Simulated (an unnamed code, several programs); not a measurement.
A 7-atom cell of Ta2O5 (Cmmm) from a materials database, relaxed with PBE in the unnamed code (plane waves, PAW): the symmetry is P2/m (No. 10, monoclinic); conventional cell a = 3.866 Å, b = 3.886 Å, c = 6.845 Å, β = 106.3°, 14.10 Å³ an atom. Ta is surrounded by 6 O at 1.91–2.23 Å; O is surrounded by 2 Ta at 1.94 Å; O is surrounded by 3 Ta at 2.00–2.23 Å; O is surrounded by 2 Ta at 1.91 Å. The cell was then scaled with its shape and fractional coordinates held, which makes it stiffer than a relaxed compression. No spin polarisation and no zero-point or thermal motion.

```tsv
V (Å³/atom)	E (meV/atom)
13.255	38.98
14.101	0.00
14.524	8.24
14.947	31.41
```

(1) Pass a cubic E = c₀ + c₁u + c₂u² + c₃u³, with u = V − 14.207 Å³, through these points.

(2) Where is the minimum, and what bulk modulus follows?

(3) Predict the energy and the pressure at the withheld volume, 13.678 Å³.

Answers

(1) c₀ = 0.52, c₁ = +9.957, c₂ = 47.307, c₃ = -5.8740 (meV and Å³).

(2) dE/du = 0 at u = -0.103, so V₀ = 14.10 Å³. B = V₀ d²E/dV² = 14.10 × (2c₂ + 6c₃u) = 14.10 × 98.252 = 1386 meV/Å³, and 1 meV/Å³ is 0.16022 GPa: 222 GPa. A third-order Birch-Murnaghan fit to all five points gives 14.10 Å³ and 220 GPa.

(3) With u = -0.529: E ≈ 9.36 meV and P = −dE/dV ≈ +7.21 GPa. The run gives 9.18 meV and, from its stress, +7.18 GPa.

Timing: 5 of the runs behind this (PBE single point; inputs of 7 atoms) needed 4.2 to 5.5 s of wall time each (median 4.6 s), on 2 threads of Arm Neoverse V2. Launch command: `dft run input.yaml --threads 2 --pin off --max-ram 3686MiB --backend cpu --events-out ev --progress --plain --runs-dir out`. The hosts were shared with other jobs. The unnamed code was a development build.
